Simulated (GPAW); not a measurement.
SnS2 (Berndtite-2T), 3 atoms in the cell. It takes space group P-3m1 (No. 164, trigonal). Conventional cell: a = 3.639 Å, b = 3.639 Å, c = 5.868 Å, α = 90.00°, β = 90.00°, γ = 120.00°. Sn (site symmetry -3m) has 6 S at 2.56 Å as nearest neighbours. S (site symmetry 3m) has 3 Sn at 2.56 Å as nearest neighbours. 

| Property | Result |
| --- | --- |
| Program | GPAW 26.7.0 |
| Task | optical spectrum |
| Functional | BLYP |
| Potentials or basis | PAW data sets generated in the run's folder for this functional |
| Cutoff | 400 eV |
| Basis | pw |
| k mesh | 7 × 7 × 4 |
| Occupations | fermi-dirac, width 0.001 eV |
| Spin | no spin polarisation |
| Kernel | RPA |
| Eta | 0.05 eV |
| Response ecut | 60 eV |
| Scissors | 1 eV |
| Maxiter | 150 |
| Response k mesh | 21 × 21 × 12 |
| Domega0 | 0.05 eV |
| Omega2 | 10 eV |
| Response bands | 37 |
| Directions | ["x", "z"] |
| Intraband | no |

Potentials or basis: PAW data sets generated in the run's folder for this functional, pw.

The run is started by

```bash
$ gpaw-setup -f BLYP S Sn
$ OMP_NUM_THREADS=1 python run.py
```

Hardware: 1 thread of Arm Neoverse V1, on a shared host.

Task: Estimate the wall time of this run.

Result: Run time: 14 min on 1 thread of Arm Neoverse V1, on a shared host, peak memory 0.98 GiB. Counts: scf iterations 27, plane waves 1240, bands 24, k points 28.
